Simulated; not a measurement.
Bands of HfPt

```yaml
crystal:
  lattice:
    - [3.23000, 0.00000, 0.00000]
    - [0.00000, 3.23000, 0.00000]
    - [0.00000, 0.00000, 3.23000]
  atoms:
    - { symbol: Hf, position: [0.00000, 0.00000, 0.00000] }
    - { symbol: Pt, position: [0.50000, 0.50000, 0.50000] }
```

Atom numbers follow the list: Hf1, Pt2.

The geometry is COD entry 1522741, unchecked; take it as a test cell.

These are results of DFT, PBE, all-electron LAPW, Dirac equation with spin-orbit coupling, not measurements.

The runs use a Γ-centred 11×11×11 k mesh, Fermi–Dirac smearing of 0.03 eV, basis error target 1 meV/atom, no spin polarisation.

Points in fractions of the reciprocal vectors of this cell: Γ (0, 0, 0), X (0, 0.5, 0), M (0.5, 0.5, 0), R (0.5, 0.5, 0.5). The path joins them by straight lines in the order Γ–X–M–Γ–R–X–R–M; legs that retrace an earlier one aren't tabulated. Energies are in eV from the Fermi level.

**Question.** List the levels at X between -8 and 6 eV.

**Answer.** -6.06 (×2), -5.28 (×2), -5.14 (×2), -4.23 (×2), -3.52 (×2), -2.75 (×2), -1.35 (×2), -1.10 (×2), 0.54 (×2), 1.04 (×2), 3.75 (×2), 5.74 (×2).

**Question.** List the levels at Γ between -8 and 6 eV.

**Answer.** -6.46 (×4), -3.81 (×4), -3.06 (×2), 1.24 (×4), 4.91 (×4), 5.49 (×2), 5.51 (×2).

**Question.** List the levels at R between -8 and 6 eV.

**Answer.** -5.01 (×4), -4.77 (×2), -3.28 (×2), -2.51 (×4), -1.83 (×4), 2.56 (×2), 5.89 (×4).

**Question.** What is the band gap?

**Answer.** none: bands cross the Fermi level, a metal.

Run time: the run behind this (2 atoms in its input) needed 3.4 min of wall time on one thread of Intel Xeon 6975P-C (Granite Rapids). Launch command: `dft run input.yaml --threads 1 --pin off --max-ram 2048MiB --backend cpu --events-out ev --progress --plain --runs-dir out`. The host was shared with other jobs. The program was a development build.
